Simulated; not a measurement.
# CdNi3N: pressure against volume

CdNi3N, Pm-3m, a = 3.856 Å. The structure is a COD entry; whether it is the stable form wasn't checked. The program: PBE, PAW, 420 eV, Γ-centred 10×10×10 mesh on 5 atoms, Gaussian smearing 0.10 eV; no spin polarisation. Symmetry fixes shape and atoms, so the cell is only scaled; pressure is positive in compression.

| V (Å³/atom) | P (GPa) |
| --- | --- |
| 10.094 | 31.86 |
| 10.438 | 21.69 |
| 10.782 | 13.16 |
| 11.127 | 6.01 |
| 11.471 | 0.01 |
| 11.815 | -5.01 |
| 12.159 | ? |
| 12.618 | -13.79 |

Q: Take V0 = 11.471 Å³/atom, count pressures from its P0 = 0.01 GPa, fit the third-order Birch–Murnaghan form to the other rows, and predict the missing pressure.

A: With the Eulerian strain f = ½[(V0/V)^(2/3) − 1] and y = (P − P0)/[3f(1 + 2f)^(5/2)], the form is the line y = B0 + 1.5 B0 (B0′ − 4) f. Rows (f, y): 0.04450, 192.8; 0.03247, 190.2; 0.02108, 187.5; 0.01025, 185.5; -0.00975, 180.3; -0.03078, 175.2. Means f = 0.01129, y = 185.25; Σ(Δf)² = 0.003861, ΣΔfΔy = 0.9043; the slope is their ratio. y = 182.6 + 234.2 f GPa, so B0 = 182.6 GPa and B0′ = 4 + 2 × (234.2)/(3 × 182.6) = 4.86. At V = 12.159, f = -0.01904, y = 178.14 and P = -9.22 GPa. The run gave -9.22 GPa, the same to the digits shown.

The cell has an odd number of electrons and ran without spin polarisation, so a magnetic or disproportionated state may lie lower.

Wall time of the runs with 5 atoms in the input, where recorded: PBE single point (7 runs), 6.5 to 7.7 s each; PBE cell relaxation, 31 s. They ran on one thread (processor not recorded). Each time covers all that its run computed. The program was a development build.
